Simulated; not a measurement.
# EuS (Fm-3m): a series of runs, part 2 of 2

Earlier steps stand in the parts before.

### Step 3. Phonons, PBE, collinear spin, ferromagnetic start

Contents of input.yaml:

```yaml
crystal:
  lattice:
    - [0.0, 2.9785, 2.9785]
    - [2.9785, 0.0, 2.9785]
    - [2.9785, 2.9785, 0.0]
  atoms:
    - { symbol: Eu, position: [0.0, 0.0, 0.0], spin: 7.0 }
    - { symbol: S, position: [0.5, 0.5, 0.5] }
hamiltonian:
  xc: pbe
  pseudopotentials: { kind: paw }
magnetization:
  spin_polarized: true
kpoints:
  mp_grid: { grid: [6, 6, 6] }
scf:
  occupations: { method: fermi_dirac, width: 0.05 }
phonons:
  method: dfpt
  qmesh: [2, 2, 2]
  temperatures: { t_max: 1000, t_step: 100 }
  qpath:
    path:
      - [[0.0, 0.0, 0.0], [0.5, 0.0, 0.5], [0.5, 0.25, 0.75], [0.375, 0.375, 0.75], [0.0, 0.0, 0.0], [0.5, 0.5, 0.5], [0.625, 0.25, 0.625], [0.5, 0.25, 0.75], [0.5, 0.5, 0.5], [0.375, 0.375, 0.75]]
      - [[0.625, 0.25, 0.625], [0.5, 0.0, 0.5]]
    npoints: 8
```

Potentials or basis: built-in PAW.

The run is started by

```console
$ dft run input.yaml --threads 2 --pin off --max-ram 5632MiB --backend cpu --events-out ev --progress --plain --runs-dir out
```

Log:

```text
Warning: RAYON_NUM_THREADS=2 ignored (pool sized by the plan → 2); use --threads N
Engine: dft, aarch64-unknown-linux-gnu
Pseudopotentials: kind: paw
Pseudopotential: Eu, paw, valence charge 17, recommended cutoff 420 eV (normal), Eu.paw
Pseudopotential: S, paw, valence charge 6, recommended cutoff 420 eV (normal), S.paw
Functional definition: PBE
  parameter kappa = 0.804
  parameter beta = 0.06672455060314922
  exchange = pbe_x(kappa = kappa, mu = beta*pi^2/3)
  correlation = pbe_c(beta = beta)
Crystal: 2 atoms, lattice volume = 52.847 Å³
Basis set: ecut = 420 eV, 1037 PW (Γ), exchange–correlation on 60×60×60 points (8 copies of the dense FFT grid, shifted against one another)
Bands: 19, of which v1, the nominal top of the filled ones, is band 12 counted from 1 (11 counted from 0)
Symmetry: 48 space group operations
Space group: Fm-3m (ITA 225), of the structure as read, at distance tolerance 3.8e-5 Å
Magnetic group: BNS 225.116 (UNI 1618), of the structure as read, at distance tolerance 3.8e-5 Å
k-points: 16 of 216
[... 62 lines left out ...]
  E_aug_tail   = 0.000002  (compensation charges beyond the density's cutoff)
  E_ewald      = -2069.644683
  E_smearing   = -0.010811  (= −TS)
  E_closure    = 0.000000  (closes the sum)
  Σ components = -9672.895031   (vs F -9672.895031, Δ=0.00e0)
--- Band table (eV; the first three rows and the last of 32) ---
  k-point 0 ↑: bands = ["-31.1387", "-9.8393", "-9.8393", "-9.8393", "-3.1211", "7.5767", "7.5767", "7.5767", "9.8897", "10.0468", "10.0468", "10.0468", "10.3652", "10.3652", "10.3652", "11.1754", "11.4347", "11.4347", "11.4347"]
  k-point 1 ↑: bands = ["-31.1355", "-9.9263", "-9.8455", "-9.8455", "-2.9189", "6.7081", "7.2478", "7.2478", "9.8780", "10.0000", "10.0000", "10.0480", "10.1374", "10.1720", "10.1720", "11.5590", "11.9286", "11.9286", "12.5080"]
  k-point 2 ↑: bands = ["-31.1291", "-10.0906", "-9.8579", "-9.8579", "-2.5022", "5.4839", "6.7182", "6.7182", "9.8712", "9.9397", "9.9397", "10.0373", "10.0373", "10.0459", "10.0501", "12.2056", "13.0835", "13.0835", "14.0909"]
  k-point 15 ↓: bands = ["-28.0452", "-7.7919", "-7.6957", "-7.6929", "-2.5991", "6.6148", "6.6771", "7.0098", "11.4137", "13.7300", "14.4026", "14.5523", "14.5525", "14.5996", "14.7296", "14.9084", "14.9160", "15.1809", "15.5271"]
--- Phonons (Γ-DFPT): 2 representative perturbations + reference (Σ response iterations 11) ---
  ASR residual: 4.446e-5 → 0.000e0 eV/Å²; symmetrization residual: 5.084e-10 eV/Å²
  ASR residual per site (eV/Å²): 4.45e-5 4.56e-6
  Γ frequencies (cm⁻¹): 0.00 0.00 0.00 174.11 174.11 174.11
--- Phonons (arbitrary-q DFPT): 3 irreducible q on the 2×2×2 mesh ---
  q = [0.0000, 0.0000, 0.0000] (star 1, of the zone-centre solve; hermiticity 3.44e-10, symmetrization 1.26e-12): -0.00 -0.00 0.00 174.11 174.11 174.11
  q = [0.0000, 0.0000, -0.5000] (star 4, 2 solved perturbations on 68 of 216 k-point pairs; hermiticity 1.06e-13, symmetrization 1.51e-12): 75.78 75.78 119.95 187.20 187.20 226.11
  q = [0.0000, -0.5000, -0.5000] (star 3, 4 solved perturbations in 76 linear systems a pass and spin channel, the states on 46 of 216 k-point pairs; hermiticity 1.19e-10, symmetrization 5.92e-13): 72.26 72.26 93.89 184.09 184.09 206.39
  sum rule: each row above includes the acoustic sum rule's correction from the zone centre's row sums; it moved no ω² by more than (0.28 cm⁻¹)²
  mesh force constants: q→R imaginary residual 2.55e-17; ASR residual 4.446e-5 → 0.000e0 eV/Å²; symmetrization residual 3.553e-15 eV/Å²
  interpolated dispersion: 82 rows × 6 modes
  density of states and harmonic sums: on the 18×18×18 q-mesh, interpolated from the force constants of a 2×2×2 supercell (no non-analytic term)
  largest difference from the sums on the solved wave vectors: F 8.43e-2 eV, S 1.17e-4 and C_V 3.23e-5 eV/K
  zero-point energy: 0.051075 eV/cell   skipped modes (ω ≤ 0): 3   left out of the sums: 8.57e-5 of the cell's modes: C_V's classical limit lies that fraction below 3 k_B per atom; for a crystal, a wire or a layer, F and S can be off by more, and a phonons.interpolated_qmesh denser along its periods is the remedy for the sampling
```

phdos.tsv:

```text
# omega_inv_cm	omega_thz	g_bin_mean(omega)[modes/inv_cm]
# format = dft-phdos/2
# interpolated_qmesh = 18 18 18
# force_constants_supercell = 2 2 2
# lo_to_splitting: not included (the non-analytic LO-TO correction is not applied to the interpolated dynamical matrix; polar crystals: no LO-TO splitting at GAMMA, and LO and other optical branches, acoustic branches and sound speeds, and with them the density of states and the thermodynamics, can be off between the wave vectors that the force constants were sampled on, most near GAMMA; a larger extent of the force constants narrows that region and is not shown to mend the acoustic slopes)
# g_bin_mean(omega): the modes in a bin one row spacing wide, centred on omega, divided by that spacing. A flat band (one whose frequency is the same at every q-point) is counted whole in the row whose bin holds it (on the edge of two bins, in the lower row). The modes of the run's own cell are the sum of g_bin_mean times the row spacing in inv_cm (a plain sum, not the trapezoid rule); for a one-atom cell on a GAMMA-only q-mesh every row is zero, so that sum is 0, not 3
0.000000	0.000000	1.192731e-8
0.452225	0.013557	3.101100e-7
0.904451	0.027115	1.168876e-6
1.356676	0.040672	2.600153e-6
1.808901	0.054230	4.603941e-6
2.261127	0.067787	7.180239e-6
[... 493 lines left out ...]
225.660455	6.765130	1.050244e-3
226.112680	6.778688	4.039399e-5
```

Run time: 36 s. Hardware: 2 threads of Arm Neoverse V1, shared host; peak memory 0.99 GiB.

What came out:

```
Free energy              : -9672.8950 eV
Band gap on the k mesh   : none (metal or under the smearing width)
Net moment               : 6.97 μB per cell
Absolute moment          : 7.11 μB per cell
Site moments             : Eu +6.76; S -0.06 μB
Highest phonon frequency : 226 cm⁻¹
```

Levels at points of the mesh, in eV from the Fermi level:
Spin up:
```csv
k point,band 13,band 14,band 15,band 16,band 17,band 18
"(0.00, 0.00, 0.00)",0.05,0.05,0.05,0.86,1.12,1.12
"(0.00, 0.00, -0.50)",-0.31,-0.28,-0.27,2.97,3.26,3.68
"(0.00, -0.50, -0.50)",-0.33,-0.29,-0.10,-0.10,3.11,3.28
```
Spin down:
| k point | band 4 | band 5 | band 6 | band 7 | band 8 | band 9 | band 10 | band 11 | band 12 | band 13 |
| --- | --- | --- | --- | --- | --- | --- | --- | --- | --- | --- |
| (0.00, 0.00, 0.00) | -17.84 | -13.43 | -2.59 | -2.59 | -2.59 | 1.45 | 1.88 | 1.88 | 1.88 | 2.76 |
| (0.00, 0.00, -0.50) | -17.87 | -12.47 | -5.10 | -3.72 | -3.72 | 2.85 | 4.00 | 4.00 | 4.08 | 4.30 |
| (0.00, -0.50, -0.50) | -17.97 | -13.10 | -3.72 | -2.94 | -2.94 | -0.12 | 3.95 | 3.99 | 4.15 | 4.23 |

Phonon frequencies in cm⁻¹ (negative: imaginary):
| q point | frequencies |
| --- | --- |
| (0.000, 0.000, 0.000) | 0 0 0 174 174 174 |
| (0.000, 0.000, -0.500) | 76 76 120 187 187 226 |
| (0.000, -0.500, -0.500) | 72 72 94 184 184 206 |

Caveat: spin-orbit coupling is left out, which moves the levels of the heavy elements; the q mesh is small, so phonon branches between its points and thermal values are rough; a cell with one magnetic atom can't hold antiferromagnetic order, which such compounds often take; without U or exact exchange the f levels are misplaced, which can close gaps and shift moments and volumes. The state reached can hang on the start; a lower one may exist.

### Step 4. Band structure, r2SCAN50, collinear spin, ferromagnetic start

input.yaml: that of step 3 with these lines changed.

```diff
@@ -9,3 +9,3 @@
 hamiltonian:
-  xc: pbe
+  xc: r2scan50
   pseudopotentials: { kind: paw }
@@ -14,10 +14,4 @@
 kpoints:
-  mp_grid: { grid: [6, 6, 6] }
-scf:
-  occupations: { method: fermi_dirac, width: 0.05 }
-phonons:
-  method: dfpt
-  qmesh: [2, 2, 2]
-  temperatures: { t_max: 1000, t_step: 100 }
-  qpath:
+  mp_grid: { grid: [4, 4, 4] }
+  band_path:
     path:
@@ -25,2 +19,10 @@
       - [[0.625, 0.25, 0.625], [0.5, 0.0, 0.5]]
-    npoints: 8
+    npoints: 4
+scf:
+  occupations: { method: fermi_dirac, width: 0.05 }
+  n_extra_bands: 6
+output:
+  forces: true
+  stress: true
+  eigenvalues: true
+  fatbands: false
```

The run is started by

```console
$ dft run input.yaml --threads 2 --pin off --max-ram 5632MiB --backend cpu --events-out ev --progress --plain --runs-dir out
```

Wall time 3.6 min (2 threads of Arm Neoverse V2, shared host); peak memory 0.91 GiB.

Results (log left out):

```
Free energy             : -9686.5243 eV
Pressure                : 1.6 GPa
Band gap on the k mesh  : 4.22 eV, indirect (least direct gap 4.77 eV)
Band gap along the path : 4.22 eV, indirect (least direct gap 4.77 eV)
Net moment              : 7.00 μB per cell
Absolute moment         : 7.12 μB per cell
Site moments            : Eu +6.95; S -0.06 μB
```

Levels at the corners of the path, in eV from the valence-band top:
Spin up:
```
point  band 11  band 12  band 13  band 14  band 15  band 16  band 17  band 18
    Γ    -1.21    -1.21     0.00     0.00     0.00     6.22     6.57     6.57
    X    -1.27    -1.27    -1.23    -0.55    -0.55     4.22     8.94     9.00
    W    -1.24    -1.23    -1.20    -1.20    -1.08     7.32     7.32     9.42
    K    -1.26    -1.26    -1.22    -1.14    -0.94     5.90     9.52    10.03
    Γ    -1.21    -1.21     0.00     0.00     0.00     6.22     6.57     6.57
    L    -1.31    -1.25    -1.25    -1.22    -1.21     8.08     9.16     9.81
    U    -1.26    -1.26    -1.22    -1.14    -0.94     5.90     9.52    10.03
    W    -1.24    -1.23    -1.20    -1.20    -1.08     7.32     7.32     9.42
    L    -1.31    -1.25    -1.25    -1.22    -1.21     8.08     9.16     9.81
    K    -1.26    -1.26    -1.22    -1.14    -0.94     5.90     9.52    10.03
    U    -1.26    -1.26    -1.22    -1.14    -0.94     5.90     9.52    10.03
    X    -1.27    -1.27    -1.23    -0.55    -0.55     4.22     8.94     9.00
```
Spin down:
```tsv
point	band 5	band 6	band 7	band 8	band 9	band 10	band 11	band 12
Γ	-14.43	-1.13	-1.13	-1.13	6.58	7.27	7.27	7.27
X	-14.03	-2.55	-1.57	-1.57	4.77	9.58	10.00	11.83
W	-13.59	-2.74	-2.26	-2.26	7.69	7.69	10.19	11.05
K	-13.62	-2.70	-2.44	-2.03	6.31	9.94	10.78	11.22
Γ	-14.43	-1.13	-1.13	-1.13	6.58	7.27	7.27	7.27
L	-12.95	-4.16	-2.49	-2.49	8.20	9.84	10.90	10.90
U	-13.62	-2.70	-2.44	-2.03	6.31	9.94	10.78	11.22
W	-13.59	-2.74	-2.26	-2.26	7.69	7.69	10.19	11.05
L	-12.95	-4.16	-2.49	-2.49	8.20	9.84	10.90	10.90
K	-13.62	-2.70	-2.44	-2.03	6.31	9.94	10.78	11.22
U	-13.62	-2.70	-2.44	-2.03	6.31	9.94	10.78	11.22
X	-14.03	-2.55	-1.57	-1.57	4.77	9.58	10.00	11.83
```

Caveat: the k mesh is coarse (spacing up to 0.46 Å⁻¹), so the values aren't converged, least of all with exact exchange; the magnetic or orbital state may not be the lowest; spin-orbit coupling is left out, which moves the levels of the heavy elements; a cell with one magnetic atom can't hold antiferromagnetic order, which such compounds often take; the PAW data sets come from PBE, with cores solved anew for the run's functional, which leaves a small shift of forces and pressure; the thresholds are loose for stress.

### Step 5. Summary

```csv
task,level,k mesh,cutoff (eV),atoms under strain,q mesh,points for each segment of the path,mesh quality,gap on the mesh (eV),pressure (GPa),moment (μB)
elastic constants,PBE,6 × 6 × 6,420,relaxed,-,-,not flagged,none,-2.5,6.97
phonons,PBE,6 × 6 × 6,420,-,2 × 2 × 2,8,not flagged,none,-,6.97
band structure,r2SCAN50,4 × 4 × 4,500,-,-,4,coarse,4.22,1.6,7.00
```

Alike in all rows: potentials or basis built-in PAW; spin collinear, ferromagnetic start; cell as given; smearing fermi-dirac 0.05 eV.

Caveats: some runs use coarse meshes; spin-orbit coupling is left out, which moves the levels of the heavy elements; a cell with one magnetic atom can't hold antiferromagnetic order, which such compounds often take; without U or exact exchange the f levels are misplaced, which can close gaps and shift moments and volumes (some runs); elastic constants of metals need much finer meshes, so these are rough (some runs); the magnetic or orbital state may not be the lowest (some runs); the PAW data sets come from PBE, with cores solved anew for the run's functional, which leaves a small shift of forces and pressure (some runs); the thresholds are loose for stress (some runs).

Absolute energies hang on the potentials; compare differences alone.

### Step 6. Comparison with measurements

Step 2. A measured gap of EuS is 1.72 eV (optical; 300 K; powder; “Crystal-field mediated electronic transitions of EuS up to 35 GPa”, 2022, pmc:8786971); the calculated 0.00 eV misses it by -1.72 eV. So large a miss can be the level of theory's own, or it may mean another phase, state or a wrong row. Spin-orbit coupling on Eu is left out. The value is that of PBE on a finite k mesh, which can miss the band edges, without temperature or zero-point motion. Semilocal functionals fall short of measured gaps as a rule. The run's magnetic order (collinear spin, ferromagnetic start) needn't be the measured crystal's.

Step 3. Measured gap of EuS: 1.72 eV (optical; 300 K; powder; “Crystal-field mediated electronic transitions of EuS up to 35 GPa”, 2022, pmc:8786971). This calculation gives 0.00 eV (-1.72 eV). So large a miss can be the level of theory's own, or it may mean another phase, state or a wrong row. Spin-orbit coupling on Eu is left out. The value is that of PBE on a finite k mesh, which can miss the band edges, without temperature or zero-point motion. Semilocal functionals fall short of measured gaps as a rule. The run's magnetic order (collinear spin, ferromagnetic start) needn't be the measured crystal's.
